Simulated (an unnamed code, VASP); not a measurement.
# SiC62 in two plane-wave programs

One calculation is typed for both programs; each brings its own data sets. How far apart do they land? The cell is taken from a series of runs on this material, whose earlier steps may have relaxed, scaled, displaced or heated it; both programs get it as it stands.

Main program and level: unnamed code; plane waves, with VASP 6.6.1 beside it; HSE06.

In doubt: a hybrid run on one k-point (step 2), which bears on gaps, levels and energies.

## 1. The starting structure

The cell holds 63 atoms: 62 C and 1 Si. Cell: a = 7.143 Å, b = 7.143 Å, c = 7.143 Å, α = 90.0°, β = 90.0°, γ = 90.0°. It derives from C (C (Fd-3m)). Nearest the centre at fractional (0.312, 0.312, 0.312): Si63 at 0.00 Å, C4 at 1.98 Å, C6 at 1.98 Å, C5 at 1.98 Å, C40 at 1.98 Å, C47 at 1.98 Å, C25 at 1.98 Å, C15 at 2.68 Å.

## 2. The unnamed code: single point, HSE06

The unnamed code runs on its default PAW (the set named soft_2) files.

With cell and atoms fixed, the geometry can't cause a difference; cores, projectors, grids and the points listed under the comparison can.

input.yaml reads:

```yaml
crystal:
  lattice:
    - [7.14316351, 0.0, 0.0]
    - [0.0, 7.14316351, 0.0]
    - [0.0, 0.0, 7.14316351]
  atoms:
    - { symbol: C, position: [0.00390817, 0.00390817, 0.253543541] }
    - { symbol: C, position: [0.00390817, 0.253543541, 0.00390817] }
    - { symbol: C, position: [0.253543541, 0.00390817, 0.00390817] }
    - { symbol: C, position: [0.124592159, 0.124592159, 0.390221914] }
    - { symbol: C, position: [0.124592159, 0.390221914, 0.124592159] }
    - { symbol: C, position: [0.390221914, 0.124592159, 0.124592159] }
    - { symbol: Si, position: [0.312504165, 0.312504165, 0.312504165] }
    - { symbol: C, position: [0.000282444, 0.000282444, 0.752182779] }
    - { symbol: C, position: [-0.003863867, 0.247934149, 0.504521456] }
    - { symbol: C, position: [0.247934149, -0.003863867, 0.504521456] }
    - { symbol: C, position: [0.249392473, 0.249392473, 0.750168998] }
    - { symbol: C, position: [0.127900011, 0.127900011, 0.878993291] }
    - { symbol: C, position: [0.120481186, 0.377068326, 0.628866825] }
    - { symbol: C, position: [0.377068326, 0.120481186, 0.628866825] }
    - { symbol: C, position: [0.375610345, 0.375610345, 0.874833919] }
    - { symbol: C, position: [-0.003863867, 0.504521456, 0.247934149] }
    - { symbol: C, position: [0.000282444, 0.752182779, 0.000282444] }
    - { symbol: C, position: [0.247934149, 0.504521456, -0.003863867] }
    - { symbol: C, position: [0.249392473, 0.750168998, 0.249392473] }
    - { symbol: C, position: [0.120481186, 0.628866825, 0.377068326] }
    - { symbol: C, position: [0.127900011, 0.878993291, 0.127900011] }
    - { symbol: C, position: [0.377068326, 0.628866825, 0.120481186] }
    - { symbol: C, position: [0.375610345, 0.874833919, 0.375610345] }
    - { symbol: C, position: [-0.003295883, 0.500102257, 0.751002051] }
    - { symbol: C, position: [-0.003295883, 0.751002051, 0.500102257] }
    - { symbol: C, position: [0.234781163, 0.500410023, 0.500410023] }
    - { symbol: C, position: [0.248943965, 0.749335415, 0.749335415] }
    - { symbol: C, position: [0.124900356, 0.628298601, 0.874000726] }
    - { symbol: C, position: [0.124900356, 0.874000726, 0.628298601] }
    - { symbol: C, position: [0.371459119, 0.621094914, 0.621094914] }
    - { symbol: C, position: [0.376059361, 0.875667469, 0.875667469] }
    - { symbol: C, position: [0.504521456, -0.003863867, 0.247934149] }
    - { symbol: C, position: [0.504521456, 0.247934149, -0.003863867] }
    - { symbol: C, position: [0.752182779, 0.000282444, 0.000282444] }
    - { symbol: C, position: [0.750168998, 0.249392473, 0.249392473] }
    - { symbol: C, position: [0.628866825, 0.120481186, 0.377068326] }
    - { symbol: C, position: [0.628866825, 0.377068326, 0.120481186] }
    - { symbol: C, position: [0.878993291, 0.127900011, 0.127900011] }
    - { symbol: C, position: [0.874833919, 0.375610345, 0.375610345] }
    - { symbol: C, position: [0.500102257, -0.003295883, 0.751002051] }
    - { symbol: C, position: [0.500410023, 0.234781163, 0.500410023] }
    - { symbol: C, position: [0.751002051, -0.003295883, 0.500102257] }
    - { symbol: C, position: [0.749335415, 0.248943965, 0.749335415] }
    - { symbol: C, position: [0.628298601, 0.124900356, 0.874000726] }
    - { symbol: C, position: [0.621094914, 0.371459119, 0.621094914] }
    - { symbol: C, position: [0.874000726, 0.124900356, 0.628298601] }
    - { symbol: C, position: [0.875667469, 0.376059361, 0.875667469] }
    - { symbol: C, position: [0.500410023, 0.500410023, 0.234781163] }
    - { symbol: C, position: [0.500102257, 0.751002051, -0.003295883] }
    - { symbol: C, position: [0.751002051, 0.500102257, -0.003295883] }
    - { symbol: C, position: [0.749335415, 0.749335415, 0.248943965] }
    - { symbol: C, position: [0.621094914, 0.621094914, 0.371459119] }
    - { symbol: C, position: [0.628298601, 0.874000726, 0.124900356] }
    - { symbol: C, position: [0.874000726, 0.628298601, 0.124900356] }
    - { symbol: C, position: [0.875667469, 0.875667469, 0.376059361] }
    - { symbol: C, position: [0.497102997, 0.497102997, 0.746009329] }
    - { symbol: C, position: [0.497102997, 0.746009329, 0.497102997] }
    - { symbol: C, position: [0.746009329, 0.497102997, 0.497102997] }
    - { symbol: C, position: [0.748708316, 0.748708316, 0.748708316] }
    - { symbol: C, position: [0.624720432, 0.624720432, 0.872820215] }
    - { symbol: C, position: [0.624720432, 0.872820215, 0.624720432] }
    - { symbol: C, position: [0.872820215, 0.624720432, 0.624720432] }
    - { symbol: C, position: [0.87629453, 0.87629453, 0.87629453] }
basis:
  ecutwfc: 420
  xc_grid: 2
hamiltonian:
  xc: hse06
kpoints:
  mp_grid: { grid: [1, 1, 1] }
magnetization:
  spin_polarized: true
  initial_magnetization: 2
  spin_locking: { lock_magnetization: hard }
scf:
  occupations: { method: fermi_dirac, width: 0.01 }
  max_iter: 120
  n_extra_bands: 20
  lower_state_search: "off"
output:
  forces: true
checkpoint:
  read: "../ground.run"
  write: "../ground_at_excited.run"
  compress: false
  write_wavefunctions: true
  write_every: 100000
```

Launch:

```
$ dft run input.yaml --threads 2 --pin off --max-ram 3768MiB --backend cpu --events-out ev --progress --plain --runs-dir out
```

Output:

```text
Warning: the atoms were moved onto the symmetric positions of the space group found under crystal.symmetry.tolerance 1.0e-5 (fractional; no operation is sought that the atoms, as they stand in a round, miss by more than twice it, and no atom is moved by as much as it), and the run uses the moved positions. Before a round's move an operation carried an atom to 6.74e-5 Å from where it should land, the largest such dist [...]
[...]
Free energy (F): -16179.987375 eV
Frozen-core exchange: fock
Harris-Foulkes:  -16179.987375 eV  (|F-HF|=4.37e-11)
Internal energy: -16179.987375 eV  (E = F + TS)
E sigma→0 (E₀):  -16179.987375 eV
Fermi energy:    13.772734 (↑ 15.707451, ↓ 13.454618) eV
--- Per-component energies (eV) ---
  E_band       = 730.499928
  E_kinetic    = 5767.408035
  E_local      = -3940.553543  (includes V_loc(G=0)·N_el)
  E_nonlocal   = 1644.096684
  E_hartree    = 916.087814
  E_xc         = -2492.305450
  E_vxc        = -3045.321876  (∫ρ·V_xc dr)
  E_exx        = -573.124860  (= α·E_x^exact, valence–valence)
  E_paw        = -6676.182011  (= ΣΔE_a)
  E_vpaw       = -381.054355  (= ΣTr[D̂ρ^β])
  E_aug_tail   = 0.000538  (compensation charges beyond the density's cutoff)
  E_ewald      = -10824.287935
  E_core_change = -1.126648  (= ΣΔE_core)
  E_smearing   = -0.000000  (= −TS)
  E_closure    = -0.000000  (closes the sum)
  Σ components = -16179.987375   (vs F -16179.987375, Δ=0.00e0)
--- Forces (eV/Å), atoms counted from 1 ---
  atom   1  C      0.38476348     0.38476348    -0.02884213
  atom   2  C      0.38476348    -0.02884213     0.38476348
  atom   3  C     -0.02884213     0.38476348     0.38476348
  atom   4  C     -0.61730853    -0.61730853    -0.08102096
  atom   5  C     -0.61730853    -0.08102096    -0.61730853
  atom   6  C     -0.08102096    -0.61730853    -0.61730853
  atom   7  Si     0.00000000     0.00000000     0.00000000
  atom   8  C      0.38026077     0.38026077     0.42123393
  atom   9  C      0.47801863     0.86338859     0.33863169
  atom  10  C      0.86338859     0.47801863     0.33863169
  atom  11  C      0.51048017     0.51048017     0.48395802
  atom  12  C     -0.35563659    -0.35563659    -0.37570915
  atom  13  C     -0.33863169    -0.86338859    -0.47801863
  atom  14  C     -0.86338859    -0.33863169    -0.47801863
  atom  15  C     -0.51048017    -0.51048017    -0.48395802
  atom  16  C      0.47801863     0.33863169     0.86338859
  atom  17  C      0.38026077     0.42123393     0.38026077
  atom  18  C      0.86338859     0.33863169     0.47801863
  atom  19  C      0.51048017     0.48395802     0.51048017
  atom  20  C     -0.33863169    -0.47801863    -0.86338859
  atom  21  C     -0.35563659    -0.37570915    -0.35563659
  atom  22  C     -0.86338859    -0.47801863    -0.33863169
  atom  23  C     -0.51048017    -0.48395802    -0.51048017
  atom  24  C      0.40593698     0.68529000     0.37846563
[...]
atom  56  C      0.35563659     0.35563659     0.37570915
  atom  57  C      0.35563659     0.37570915     0.35563659
  atom  58  C      0.37570915     0.35563659     0.35563659
  atom  59  C      0.39627950     0.39627950     0.39627950
  atom  60  C     -0.38026077    -0.38026077    -0.42123393
  atom  61  C     -0.38026077    -0.42123393    -0.38026077
  atom  62  C     -0.42123393    -0.38026077    -0.38026077
  atom  63  C     -0.39627950    -0.39627950    -0.39627950
  max |Σ_I F_I| component: 2.78e-16 eV/Å
--- Band table (eV) ---
  k-point 0 ↑: bands = ["-10.8420", "-8.5489", "-8.5489", "-8.4684", "-8.4684", "-8.1802", "-7.9802", "-6.2650", "-6.2111", "-6.2111", "-6.1541", "-6.1541", "-6.0839", "-6.0839", "-6.0126", "-5.9118", "-5.9118", "-5.6293", "-5.3553", "-4.6849", "-4.6849", "-4.5271", "-3.4732", "-1.9746", "-1.9428", "-1.9428", "-1.7949", "-1.5693", "-1.5693", "-1.4831", "-1.3351", "-1.3351", "-1.1803", "-0.9455", "-0.7259", "-0.7259", [...]
  k-point 0 ↓: bands = ["-10.7971", "-8.4869", "-8.4869", "-8.4311", "-8.4311", "-8.1446", "-7.9205", "-6.2128", "-6.1297", "-6.1297", "-6.1139", "-6.1139", "-6.0499", "-6.0499", "-5.9862", "-5.8464", "-5.8464", "-5.5669", "-5.2889", "-4.6166", "-4.6166", "-4.4084", "-3.3230", "-1.9363", "-1.8866", "-1.8866", "-1.7771", "-1.4955", "-1.4955", "-1.4341", "-1.2926", "-1.2926", "-1.1348", "-0.8700", "-0.6664", "-0.6664", [...]
  guard bands above this table: 14 of the run's 147 bands. The solve was not asked for them (output.publish_guard_bands: true or output.eigenvalues: true publishes all)
```

Elapsed: 67 s, on 2 threads of Intel Xeon Platinum 8259CL at 2.50GHz (Skylake/Cascade Lake), shared host; peak memory 0.99 GiB.

## 3. VASP: single point, HSE06

The same cell, functional, mesh and smearing now go to VASP, with its own data sets.

Lines of VASP's logs that name or quote its potential files are left out.

The run reads the wave functions of an earlier VASP run, which isn't shown here.

INCAR reads:

```
SYSTEM = SiC62
PREC = Accurate
ENCUT = 520
EDIFF = 1E-06
NELM = 100
ISMEAR = -1
SIGMA = 0.01
LREAL = Auto
ALGO = Normal
LHFCALC = .TRUE.
AEXX = 0.25
GGA = PE
HFSCREEN = 0.208
LASPH = .TRUE.
NBANDS = 170
ISPIN = 2
MAGMOM = 0 0 0 0.11 0.11 0.11 0 0.01 0.01 0 0 0.01 0.01 0 0.01 0 0.01 0 0.01 0 0.01 0 0.02 0.02 0.11 0.02 0.02 0.02 0 0.02 0.01 0.01 0 0 0.01 0.01 0 0 0.02 0.11 0.02 0.02 0.02 0 0.02 0.02 0.11 0.02 0.02 0.02 0 0.02 0.02 0.02 0 0 0 0.01 0 0 0 0.01 0.01
PRECFOCK = Fast
LORBIT = 11
LWAVE = .FALSE.
LCHARG = .FALSE.
ISIF = 2
NUPDOWN = 2
```

POSCAR reads:

```
SiC62
1.0
    7.1431635104      0.0000000000      0.0000000000
    0.0000000000      7.1431635104      0.0000000000
    0.0000000000      0.0000000000      7.1431635104
C Si
62 1
Direct
    0.0039081704      0.0039081704      0.2535435410
    0.0039081704      0.2535435410      0.0039081704
    0.2535435410      0.0039081704      0.0039081704
    0.1245921589      0.1245921589      0.3902219143
    0.1245921589      0.3902219143      0.1245921589
    0.3902219143      0.1245921589      0.1245921589
    0.0002824436      0.0002824436      0.7521827790
    0.9961361332      0.2479341491      0.5045214564
    0.2479341491      0.9961361332      0.5045214564
    0.2493924729      0.2493924729      0.7501689980
    0.1279000112      0.1279000112      0.8789932910
    0.1204811858      0.3770683263      0.6288668251
    0.3770683263      0.1204811858      0.6288668251
    0.3756103452      0.3756103452      0.8748339191
    0.9961361332      0.5045214564      0.2479341491
    0.0002824436      0.7521827790      0.0002824436
    0.2479341491      0.5045214564      0.9961361332
    0.2493924729      0.7501689980      0.2493924729
    0.1204811858      0.6288668251      0.3770683263
    0.1279000112      0.8789932910      0.1279000112
    0.3770683263      0.6288668251      0.1204811858
    0.3756103452      0.8748339191      0.3756103452
    0.9967041174      0.5001022565      0.7510020507
    0.9967041174      0.7510020507      0.5001022565
    0.2347811632      0.5004100233      0.5004100233
    0.2489439654      0.7493354151      0.7493354151
    0.1249003562      0.6282986010      0.8740007263
    0.1249003562      0.8740007263      0.6282986010
    0.3714591188      0.6210949137      0.6210949137
    0.3760593612      0.8756674686      0.8756674686
    0.5045214564      0.9961361332      0.2479341491
    0.5045214564      0.2479341491      0.9961361332
    0.7521827790      0.0002824436      0.0002824436
    0.7501689980      0.2493924729      0.2493924729
    0.6288668251      0.1204811858      0.3770683263
    0.6288668251      0.3770683263      0.1204811858
    0.8789932910      0.1279000112      0.1279000112
    0.8748339191      0.3756103452      0.3756103452
    0.5001022565      0.9967041174      0.7510020507
    0.5004100233      0.2347811632      0.5004100233
    0.7510020507      0.9967041174      0.5001022565
    0.7493354151      0.2489439654      0.7493354151
    0.6282986010      0.1249003562      0.8740007263
    0.6210949137      0.3714591188      0.6210949137
    0.8740007263      0.1249003562      0.6282986010
    0.8756674686      0.3760593612      0.8756674686
    0.5004100233      0.5004100233      0.2347811632
    0.5001022565      0.7510020507      0.9967041174
    0.7510020507      0.5001022565      0.9967041174
    0.7493354151      0.7493354151      0.2489439654
    0.6210949137      0.6210949137      0.3714591188
    0.6282986010      0.8740007263      0.1249003562
    0.8740007263      0.6282986010      0.1249003562
    0.8756674686      0.8756674686      0.3760593612
    0.4971029966      0.4971029966      0.7460093293
    0.4971029966      0.7460093293      0.4971029966
    0.7460093293      0.4971029966      0.4971029966
    0.7487083163      0.7487083163      0.7487083163
    0.6247204317      0.6247204317      0.8728202151
    0.6247204317      0.8728202151      0.6247204317
    0.8728202151      0.6247204317      0.6247204317
    0.8762945296      0.8762945296      0.8762945296
    0.3125041652      0.3125041652      0.3125041652
```

KPOINTS reads:

```
Automatic mesh
0
Gamma
1 1 1
0 0 0
```

The projector-augmented-wave data sets are C and Si (PBE family, release 64).

Launch:

```
$ export OMP_NUM_THREADS=3
$ mpirun -np 1 vasp_gam
```

Output:

```text
[banner, memory and clock lines left out]
running    1 mpi-ranks, on    1 nodes
[...]
Offloading initialized ...    1 GPUs detected
[...]
LDA part: xc-table for (Slater+PW92), standard interpolation
 found WAVECAR, reading the header
 POSCAR, INCAR and KPOINTS ok, starting setup
[...]
reading WAVECAR
 the WAVECAR file was read successfully
 initial charge from wavefunction
 entering main loop
       N       E                     dE             d eps       ncg     rms          rms(c)
DAV:   1    -0.649481140404E+03   -0.64948E+03   -0.84760E+00   704   0.768E+00    0.503E+00
DAV:   2    -0.649504676524E+03   -0.23536E-01   -0.13894E-01   784   0.851E-01    0.310E+00
DAV:   3    -0.649487059264E+03    0.17617E-01   -0.16784E-02   800   0.320E-01    0.175E+00
DAV:   4    -0.649481972277E+03    0.50870E-02   -0.50585E-03   776   0.179E-01    0.954E-01
[...]
DAV:   9    -0.649479993254E+03    0.94156E-05   -0.46608E-06   704   0.636E-03    0.507E-02
DAV:  10    -0.649479991013E+03    0.22405E-05   -0.14875E-06   470   0.378E-03    0.282E-02
DAV:  11    -0.649479990800E+03    0.21338E-06   -0.48611E-07   420   0.229E-03
   1 F= -.64947999E+03 E0= -.64947999E+03  d E =-.118077E-10  mag=     2.0000
```

OUTCAR, selected parts (step 3):

```text
  FREE ENERGIE OF THE ION-ELECTRON SYSTEM (eV)
  ---------------------------------------------------
  free  energy   TOTEN  =      -649.4799908000 eV

  energy  without entropy=     -649.4799908000  energy(sigma->0) =     -649.47999080

 magnetization (x)
# of ion       s       p       d       tot
------------------------------------------
    1       -0.001   0.003   0.000   0.002
    2       -0.001   0.003   0.000   0.002
    3       -0.001   0.003   0.000   0.002
    4        0.014   0.128   0.000   0.142
    5        0.014   0.128   0.000   0.142
    6        0.014   0.128   0.000   0.142
    7       -0.000   0.005   0.000   0.004
    8       -0.000   0.010   0.000   0.010
    9       -0.000   0.010   0.000   0.010
   10       -0.000   0.004   0.000   0.004
   11        0.000   0.006   0.000   0.006
   12       -0.000   0.010   0.000   0.010
   13       -0.000   0.010   0.000   0.010
[...]
--------------------------------------------------
tot          0.081   1.306   0.000   1.387

[... 1 further part left out ...]
```

The run ends at a pressure of -3.86 GPa, with forces up to 1.1 eV/Å.

## 4. Comparison

Known differences besides the potentials themselves: exact exchange at q = 0 is treated differently, which shows on coarse meshes; VASP keeps PBE cores, the unnamed code makes them for the functional; the cutoff is 420 eV in the unnamed code and 520 eV in VASP (PREC = Accurate, projectors in real space); VASP takes a coarser grid for exact exchange (PRECFOCK = Fast); site moments are counted in spheres of each program's own size. Total energies have different zeros and are not compared.

Both answers:

```csv
quantity,unnamed code,VASP,difference
"total moment, fixed by the input (μB)",2.00,2.00,0.00
moment on C4 (μB),0.11,0.14,-0.03
moment on C5 (μB),0.11,0.14,-0.03
moment on C6 (μB),0.11,0.14,-0.03
moment on C25 (μB),0.11,0.14,-0.03
moment on C47 (μB),0.11,0.14,-0.03
moment on C40 (μB),0.11,0.14,-0.03
moment on Si63 (μB),0.01,-0.06,+0.07
```

Forces on 10 of the 63 atoms, those with the largest forces and the largest differences (eV/Å; atoms numbered as in POSCAR):

```csv
atom,"unnamed code x, y, z","VASP x, y, z"
C4,"-0.617, -0.617, -0.081","-0.594, -0.594, -0.107"
C5,"-0.617, -0.081, -0.617","-0.594, -0.107, -0.594"
C8,"0.478, 0.863, 0.339","0.471, 0.877, 0.337"
C9,"0.863, 0.478, 0.339","0.877, 0.471, 0.337"
C12,"-0.339, -0.863, -0.478","-0.337, -0.877, -0.471"
C13,"-0.863, -0.339, -0.478","-0.877, -0.337, -0.471"
C15,"0.478, 0.339, 0.863","0.471, 0.337, 0.877"
C19,"-0.339, -0.478, -0.863","-0.337, -0.471, -0.877"
C21,"-0.863, -0.478, -0.339","-0.877, -0.471, -0.337"
C47,"0.617, 0.617, 0.081","0.594, 0.594, 0.107"
```

The forces differ by 9.6 meV/Å r.m.s., which is 2.1 % of the r.m.s. force of 0.468 eV/Å (both taken over all components).

## 5. What came out

```json
{"r.m.s. force difference (single point, HSE06)": "2.1 % of the r.m.s. force"}
```

**Reading.** The r.m.s. force difference is 2.1 % of the r.m.s. force (single point, HSE06), within the 3 % picked in this series as the mark of a large difference. How closely two codes agree says nothing of how well the functional describes the real material.

[Lines on the potential files, build, host, timing and source positions are cut from VASP's logs without a mark.]

[Logs are printed without paths, hosts, clocks, repeated set-up lines and the standing remarks that a program may print on its own settings, such as how far it seeks lower states.]

[Hosts, paths, dates, database ids (printed as entryN), source tags and the programs' standing remarks are cut or masked in the printed files.]

[VASP runs that did not converge can be left out without a line of their own.]
